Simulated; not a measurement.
**Sb2Ru under changes of volume**

One of the cells (21.046 Å³/atom); the others are scaled copies at fixed shape and fractional positions:

```
CELL_PARAMETERS angstrom
5.95140 0.00000 0.00000
0.00000 6.67430 0.00000
0.00000 0.00000 3.17900
ATOMIC_POSITIONS crystal
Sb 0.31880 0.85900 0.50000
Sb 0.68120 0.14100 0.50000
Sb 0.81880 0.64100 0.00000
Sb 0.18120 0.35900 0.00000
Ru 0.50000 0.50000 0.50000
Ru 0.00000 0.00000 0.00000
```

```yaml
Program: an electronic-structure code
Functional: PBEsol
Potentials_or_basis: built-in PAW
Cutoff: "420 eV (not typed: the program's choice for these potentials)"
k_mesh: 5 × 4 × 8
Occupations: fermi-dirac, width 0.05 eV
Spin: no spin polarisation
```

```tsv
volume (Å³/atom)	energy over the lowest point (meV/atom)	pressure (GPa)	gap on the mesh (eV)	largest force (eV/Å)
19.783	33.95	9.4	0.09	0.229
20.204	14.03	5.8	0.11	0.190
20.625	3.04	2.6	0.12	0.170
21.046	0.00	-0.2	0.13	0.169
21.467	?	?	?	?
21.888	14.35	-5.0	0.16	0.208
22.308	30.25	-7.0	0.17	0.236
```

Question: What does the run at 21.467 Å³/atom give?

Answer: Energy over the lowest point 4.03 meV/atom; pressure -2.8 GPa; gap on the mesh 0.15 eV; largest force 0.184 eV/Å.

Worked out: A Birch-Murnaghan fit of order 3 (a polynomial in V^(-2/3)) to the other rows has its minimum at 21.01 Å³/atom with B0 = V·E''(V) = 136 GPa and B' = 4.8 at fixed shape and positions, which overstates the stiffness. It gives 4.02 meV/atom at 21.467 Å³/atom, against the run's 4.03, and -dE/dV = -2.8 GPa, against -2.8.

Energies are extrapolated to zero smearing.

Caveats: odd divisions of the mesh miss points on the zone boundary, where band edges often lie, so the gap on the mesh can be too wide; spin-orbit coupling is left out, which moves the levels of the heavy elements; the PAW data sets come from PBE, with cores solved anew for the run's functional, which leaves a small shift of forces and pressure.

A mesh can miss the band edges.

Timing: 7 timed runs behind this (PBEsol single point; inputs of 6 atoms) needed 7.4 to 8.1 s of wall time each (median 7.8 s), on 2 threads of Arm Neoverse V2. Launch command: `dft run input.yaml --threads 2 --pin off --max-ram 5632MiB --backend cpu --events-out ev --progress --plain --runs-dir out`. The hosts were shared, so the times are rough. The program was a development build.
